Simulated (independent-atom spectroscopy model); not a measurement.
Line intensities are computed for a thin foil, without absorption or detector efficiency. Only a fixed set of main lines is modelled (Kα, Kβ; from Sc Lℓ, Lη, Lα, Lβ1-4,6,15, Lγ1-3; from Gd Mα and Mβ, which are rough), and Siegbahn partners within 80 eV are merged at their weighted mean. Lines under 0.5 % are left out. Conditions: 60 keV beam, spectrum up to 20 keV.

**Question.** Which composition gives this spectrum?

```
energy (keV)  relative intensity
       0.811                 6.2
       0.831                 1.5
       0.929               100.0
       0.949                25.7
       1.022                 5.0
       1.204                 2.2
       1.245                0.83
       1.379                49.4
       1.419                21.1
       1.490                 2.9
       8.041                70.5
       8.905                 9.4
      11.208                25.3
      12.494                 3.8
```

In this model the signal per atom, relative to the largest, is 1.00 for the peak at 0.929, 0.988 for the peak at 1.379.

A. Cu₃Se₂
B. Cu₉Se₈
C. Cu₂Se₃
D. Cu₂Se

**Answer.** D. Assignments: 0.811 Cu Lℓ, 0.831 Cu Lη, 0.929 Cu Lα1,2, 0.949 Cu Lβ1, 1.022 Cu Lβ3,4, 1.204 Se Lℓ, 1.245 Se Lη, 1.379 Se Lα1,2, 1.419 Se Lβ1, 1.490 Se Lβ3,4, 8.041 Cu Kα1,2, 8.905 Cu Kβ1,3, 11.208 Se Kα1,2, 12.494 Se Kβ1,3. Intensity over signal per atom gives Cu 100.0/1.00 ≈ 100, Se 49.4/0.988 ≈ 50, in the ratio 2 : 1.
